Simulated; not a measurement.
Runs of the program on NiI2. It takes space group R-3m (No. 166, trigonal). The conventional cell has a = 3.892 Å, b = 3.892 Å, c = 19.634 Å, α = 90.00°, β = 90.00°, γ = 120.00°. I (site symmetry 3m) has 3 Ni at 2.78 Å as nearest neighbours. Around Ni (site symmetry -3m) lie 6 I at 2.78 Å.

| task | level | potentials or basis | U | k mesh | cutoff (eV) | basis error allowed | gap on the mesh (eV) | pressure (GPa) | moment (μB) | largest force (eV/Å) |
| --- | --- | --- | --- | --- | --- | --- | --- | --- | --- | --- |
| band structure | PBEsol | all-electron LAPW, inner shells corrected to Dirac's equation | - | 8 × 8 × 8 | 224 | 0.002 eV/atom | none | -3.4 | 1.92 | 1.02 |
| band structure | PBEsol | all-electron LAPW, scalar-relativistic | - | 8 × 8 × 8 | 224 | 0.002 eV/atom | none | -3.4 | 1.92 | 1.02 |
| band structure | PBEsol | all-electron LAPW, non-relativistic | - | 8 × 8 × 8 | 223 | 0.002 eV/atom | none | -2.9 | 1.88 | 0.99 |
| band structure | PBEsol | all-electron PAW datasets made for the crystal | - | 8 × 8 × 8 | 260 | - | none | -3.4 | 1.92 | 1.02 |
| band structure | LDA | all-electron LAPW, scalar-relativistic | - | 8 × 8 × 8 | 224 | 0.002 eV/atom | - | -5.6 | (a) | 1.18 |
| density of states | PBEsol+U | all-electron LAPW, scalar-relativistic | Ni d U = 8 eV | 8 × 8 × 8 | 224 | 0.002 eV/atom | 1.35 | -0.3 | 2.00 | 0.55 |
| band structure | PBEsol | all-electron LAPW, scalar-relativistic | - | 6 × 6 × 6 | 224 | 0.002 eV/atom | none | -3.4 | 1.92 | 1.02 |
| density of states | PBEsol+U | all-electron LAPW, scalar-relativistic | Ni d U = 2 eV | 8 × 8 × 8 | 224 | 0.002 eV/atom | 0.21 | -2.6 | 1.99 | (b) |
| density of states | PBEsol+U | all-electron LAPW, scalar-relativistic | Ni d U = 6 eV | 8 × 8 × 8 | 224 | 0.002 eV/atom | 0.90 | -1.2 | 2.00 | 0.69 |
| band structure | r2SCAN | all-electron LAPW, scalar-relativistic | - | 8 × 8 × 8 | 223 | 0.002 eV/atom | 0.81 | 0.2 | 2.00 | 0.76 |
| density of states | PBEsol+U | all-electron LAPW, scalar-relativistic | Ni d U = 4 eV | 8 × 8 × 8 | 224 | 0.002 eV/atom | 0.53 | -1.9 | 2.00 | 0.81 |

Alike in all rows: spin collinear, ferromagnetic start; cell as given; smearing fermi-dirac 0.05 eV.

Estimate the missing entries.

(a) 1.75; (b) 0.92.

Caveats: semilocal functionals often make such compounds metallic where correlation or magnetic order opens a gap, which also shifts bond lengths (some runs); forces of over 1 eV/Å show positions far from the minimum, so gaps and moduli don't describe the material at rest (some runs); spin-orbit coupling is left out, which moves the levels of the heavy elements (some runs); the magnetic state may not be the lowest (some runs); U is the effective U less J, on atomic orbitals that reach past the spheres (some runs); relativity is left out, which matters for the heavier elements (some runs); the k mesh is thin for a metal, which can move the energy by tens of meV per atom (some runs).

A k mesh can miss the band edges, and the runs leave out spin-orbit coupling on I.

A gap of «none» marks a metal or a gap under the smearing width.

Not every run made on this cell is shown here.

Timing: 11 timed runs behind this (inputs of 3 atoms) needed 22 s to 1.7 min of wall time each (median 34 s), on 4 threads of AMD EPYC 7R43 (Zen 3) or Arm Neoverse V1. Among them: PBEsol band structure (5 runs), 22 to 34 s each; LDA band structure, 33 s; r2SCAN band structure, 45 s. Launch command: `dft run input.yaml --threads 4 --pin off --max-ram 12288MiB --backend cpu --events-out ev --progress --plain --runs-dir out`. This isn't a like-for-like benchmark. The hosts were shared, and the program was a development build.
